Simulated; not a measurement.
CsSnBr₃ (Pnma) from a database of computed structures at its r2SCAN geometry, run at 3 levels of theory. Non-magnetic throughout; all numbers are computed.

The PBE+SOC input:
```yaml
crystal:
  lattice:
    - [8.2484891067, 0.0, 0.0]
    - [0.0, 11.6632458893, 0.0]
    - [0.0, 0.0, 8.143675686]
  atoms:
    - { symbol: Cs, position: [0.4584869158, 0.25, 0.5109218648] }
    - { symbol: Cs, position: [0.0415130842, 0.75, 0.0109218648] }
    - { symbol: Cs, position: [0.9584869158, 0.25, 0.9890781352] }
    - { symbol: Cs, position: [0.5415130842, 0.75, 0.4890781352] }
    - { symbol: Sn, position: [0.0, 0.5, 0.5] }
    - { symbol: Sn, position: [0.5, 0.0, 0.0] }
    - { symbol: Sn, position: [0.5, 0.5, 0.0] }
    - { symbol: Sn, position: [0.0, 0.0, 0.5] }
    - { symbol: Br, position: [0.9966134016, 0.75, 0.552433621] }
    - { symbol: Br, position: [0.5033865984, 0.25, 0.052433621] }
    - { symbol: Br, position: [0.2142876856, 0.0262709338, 0.7864563894] }
    - { symbol: Br, position: [0.7857123144, 0.9737290662, 0.2135436106] }
    - { symbol: Br, position: [0.2857123144, 0.9737290662, 0.2864563894] }
    - { symbol: Br, position: [0.7142876856, 0.0262709338, 0.7135436106] }
    - { symbol: Br, position: [0.2857123144, 0.5262709338, 0.2864563894] }
    - { symbol: Br, position: [0.7142876856, 0.4737290662, 0.7135436106] }
    - { symbol: Br, position: [0.7857123144, 0.5262709338, 0.2135436106] }
    - { symbol: Br, position: [0.2142876856, 0.4737290662, 0.7864563894] }
    - { symbol: Br, position: [0.4966134016, 0.75, 0.947566379] }
    - { symbol: Br, position: [0.0033865984, 0.25, 0.447566379] }
kpoints:
  mp_grid: { grid: [4, 2, 4] }
  band_path:
    path:
      - [0.0, 0.0, 0.0]
      - [0.5, 0.0, 0.0]
      - [0.5, 0.5, 0.0]
      - [0.0, 0.5, 0.0]
      - [0.0, 0.0, 0.5]
      - [0.5, 0.0, 0.5]
      - [0.5, 0.5, 0.5]
      - [0.0, 0.5, 0.5]
    npoints: 1
hamiltonian:
  xc: pbe
scf:
  occupations: { method: fermi_dirac, width: 0.02 }
  n_extra_bands: 18
magnetization:
  noncollinear: true
  spin_orbit: true
output:
  forces: true
  stress: true
  eigenvalues: true
  write_density: true
  write_potential: true
  elf: true
  volumetric_format: npy
```

Main results, then, where recorded, the levels near the gap in eV from the Fermi energy (columns number the bands from 0), one row a point of the path (Γ, X, S, Y, Z, U, R, T):
```
Crystal: 20 atoms, lattice volume = 783.455 Å³
Symmetry: 8 space group operations + 8 with time reversal
Magnetic group: BNS 62.442 (UNI 540)
```
```
Basis set: ecut = 420 eV, 15363 PW (Γ)
k-points: 18 of 32
SCF 1 converged in 9 iterations: F = -80232.811314 eV  dr2 = 1.46e-8
Free energy (F): -80232.811314 eV
Fermi energy:    4.608855 eV
--- Forces (eV/Å), atoms counted from 1 ---
  atom   1  Cs      0.00506      0.00000    -0.00497
  atom   2  Cs    -0.00506      0.00000    -0.00497
  atom   3  Cs      0.00506      0.00000      0.00497
  atom   4  Cs    -0.00506      0.00000      0.00497
  atom   5  Sn      0.00000      0.00000      0.00000
  atom   6  Sn      0.00000      0.00000      0.00000
  atom   7  Sn      0.00000      0.00000      0.00000
  atom   8  Sn      0.00000      0.00000      0.00000
  atom   9  Br    -0.00726      0.00000      0.02279
  atom  10  Br      0.00726      0.00000      0.02279
  atom  11  Br    -0.01202      0.01594      0.01329
  atom  12  Br      0.01202    -0.01594    -0.01329
  atom  13  Br      0.01202    -0.01594      0.01329
  atom  14  Br    -0.01202      0.01594    -0.01329
  atom  15  Br      0.01202      0.01594      0.01329
  atom  16  Br    -0.01202    -0.01594    -0.01329
  atom  17  Br      0.01202      0.01594    -0.01329
  atom  18  Br    -0.01202    -0.01594      0.01329
  atom  19  Br    -0.00726      0.00000    -0.02279
  atom  20  Br      0.00726      0.00000    -0.02279
--- Stress (GPa, compression-positive) ---
        0.703346       0.000000       0.000000
        0.000000       0.710360       0.000000
        0.000000       0.000000       0.695873
  P = ⅓ Tr σ = 0.7032 GPa (7.032 kbar)
```

The PBE+SOC gap is direct at Γ: 0.49 eV.

r2SCAN. Against the first input these blocks differ (the band path and keys that only write files left aside):
```yaml
hamiltonian:
  xc: r2scan
scf:
  occupations: { method: fixed }
  n_extra_bands: 9
```
(magnetization left out)

```
Basis set: ecut = 500 eV, 19845 PW (Γ)
k-points: 18 of 32
SCF 1 converged in 7 iterations: F = -80439.738543 eV  dr2 = 6.49e-8
Free energy (F): -80439.738543 eV
Fermi energy:    4.234223 eV
--- Forces (eV/Å), atoms counted from 1 ---
  atom   1  Cs      0.00006      0.00000      0.00016
  atom   2  Cs    -0.00006      0.00000      0.00016
  atom   3  Cs      0.00006      0.00000    -0.00016
  atom   4  Cs    -0.00006      0.00000    -0.00016
  atom   5  Sn      0.00000      0.00000      0.00000
  atom   6  Sn      0.00000      0.00000      0.00000
  atom   7  Sn      0.00000      0.00000      0.00000
  atom   8  Sn      0.00000      0.00000      0.00000
  atom   9  Br    -0.00130      0.00000    -0.00235
  atom  10  Br      0.00130      0.00000    -0.00235
  atom  11  Br    -0.00010      0.00199      0.00034
  atom  12  Br      0.00010    -0.00199    -0.00034
  atom  13  Br      0.00010    -0.00199      0.00034
  atom  14  Br    -0.00010      0.00199    -0.00034
  atom  15  Br      0.00010      0.00199      0.00034
  atom  16  Br    -0.00010    -0.00199    -0.00034
  atom  17  Br      0.00010      0.00199    -0.00034
  atom  18  Br    -0.00010    -0.00199      0.00034
  atom  19  Br    -0.00130      0.00000      0.00235
  atom  20  Br      0.00130      0.00000      0.00235
--- Stress (GPa, compression-positive) ---
       -0.004301       0.000000       0.000000
        0.000000      -0.003065       0.000000
        0.000000       0.000000      -0.003848
  P = ⅓ Tr σ = -0.0037 GPa (-0.037 kbar)
```
```tsv
band_83	band_84	band_85	band_86	band_87	band_88	band_89	band_90
-2.623	-2.460	-1.890	-0.967	0.000	0.999	1.015	1.071
-2.781	-2.278	-2.278	-1.391	-1.391	1.434	1.434	2.760
-2.804	-2.100	-2.100	-2.100	-2.100	2.875	2.875	2.875
-2.766	-2.413	-2.413	-0.744	-0.744	1.224	1.224	1.300
-2.752	-2.347	-2.347	-1.415	-1.415	1.425	1.425	2.736
-2.628	-1.945	-1.945	-0.970	-0.970	1.424	1.424	1.466
-2.782	-1.669	-1.669	-1.669	-1.669	1.661	1.661	1.661
-2.778	-2.173	-2.173	-2.166	-2.166	2.786	2.786	2.909
```

With r2SCAN the gap is 1.00 eV and direct, at Γ. The mean stress is close to zero (0.00 GPa).

HSE06. Against the first input these blocks differ (the band path and keys that only write files left aside):
```yaml
kpoints:
  mp_grid: { grid: [2, 2, 2] }
hamiltonian:
  xc: hse06
scf:
  occupations: { method: fixed }
  n_extra_bands: 9
```
(magnetization left out)

```
Basis set: ecut = 420 eV, 15363 PW (Γ)
k-points: 8
SCF 1 stopped early in 4 iterations: F = -80202.788395 eV  dr2 = 1.32e-5
Exchange kernel: α = 0.2500, screened, ω = 0.2079 Å⁻¹, Wigner–Seitz truncation, v(0) = 1040.1040 eV·Å³, q-mesh 2×2×2
SCF 2 stopped early in 6 iterations: F = -80261.792386 eV  dr2 = 3.94e-6
hybrid outer 1: dexx = +4.310e-2 eV, tail = 3.79e-4 eV
SCF 3 converged in 5 iterations: F = -80261.793433 eV  dr2 = 5.93e-9
hybrid outer 2: dexx = +6.950e-6 eV, tail = 3.13e-7 eV, Δε = 1.69e-3 eV, ΔF = 8.37e-4 eV/Å
SCF 4 converged in 2 iterations: F = -80261.793431 eV  dr2 = 3.09e-9
hybrid outer 3: dexx = +1.097e-8 eV, tail = 6.89e-9 eV, Δε = 7.79e-5 eV, ΔF = 6.99e-5 eV/Å
Free energy (F): -80261.793431 eV
Fermi energy:    4.060014 eV
--- Forces (eV/Å), atoms counted from 1 ---
  atom   1  Cs      0.00280      0.00000    -0.00359
  atom   2  Cs    -0.00280      0.00000    -0.00359
  atom   3  Cs      0.00280      0.00000      0.00359
  atom   4  Cs    -0.00280      0.00000      0.00359
  atom   5  Sn      0.00000      0.00000      0.00000
  atom   6  Sn      0.00000      0.00000      0.00000
  atom   7  Sn      0.00000      0.00000      0.00000
  atom   8  Sn      0.00000      0.00000      0.00000
  atom   9  Br    -0.01299      0.00000      0.00432
  atom  10  Br      0.01299      0.00000      0.00432
  atom  11  Br    -0.01960      0.03074      0.01994
  atom  12  Br      0.01960    -0.03074    -0.01994
  atom  13  Br      0.01960    -0.03074      0.01994
  atom  14  Br    -0.01960      0.03074    -0.01994
  atom  15  Br      0.01960      0.03074      0.01994
  atom  16  Br    -0.01960    -0.03074    -0.01994
  atom  17  Br      0.01960      0.03074    -0.01994
  atom  18  Br    -0.01960    -0.03074      0.01994
  atom  19  Br    -0.01299      0.00000    -0.00432
  atom  20  Br      0.01299      0.00000    -0.00432
--- Stress (GPa, compression-positive) ---
        0.465792       0.000000       0.000000
        0.000000       0.326931       0.000000
        0.000000       0.000000       0.453476
  P = ⅓ Tr σ = 0.4154 GPa (4.154 kbar)
```
```tsv
band_83	band_84	band_85	band_86	band_87	band_88	band_89	band_90
-2.895	-2.719	-2.018	-1.025	0.000	1.286	1.295	1.358
-3.059	-2.456	-2.456	-1.464	-1.464	1.737	1.737	3.125
-3.077	-2.240	-2.240	-2.240	-2.240	3.241	3.241	3.241
-3.032	-2.639	-2.639	-0.778	-0.778	1.522	1.522	1.600
-3.032	-2.524	-2.524	-1.488	-1.488	1.727	1.727	3.098
-2.892	-2.070	-2.070	-1.025	-1.025	1.728	1.728	1.776
-3.060	-1.767	-1.767	-1.767	-1.767	1.983	1.983	1.983
-3.050	-2.311	-2.311	-2.304	-2.304	3.152	3.152	3.268
```

HSE06 gives a direct gap of 1.29 eV at Γ. The mean stress, +0.4 GPa, is small, and the program warns that its thresholds are loose for a hybrid's stress.

Small level splittings and stresses of the hybrids carry the error of their coarser meshes.

Totals of different functionals, or with and without spin-orbit coupling, can't be compared.

Only the levels marked +SOC include spin-orbit coupling.

Run times: 6 timed runs behind this (inputs of 20 atoms) needed 6.1 to 79 s of wall time each (median 12 s), on one NVIDIA H100 GPU, with 4 threads of AMD EPYC 7R13 (Zen 3). Among them: PBE band structure, 6.1 s; r2SCAN single point, 7.2 s; PBE relaxation, 14 s; r2SCAN relaxation, 19 s; HSE06 single point, 79 s. Each time covers all that its run computed. The hosts were shared, and the program was a development build.
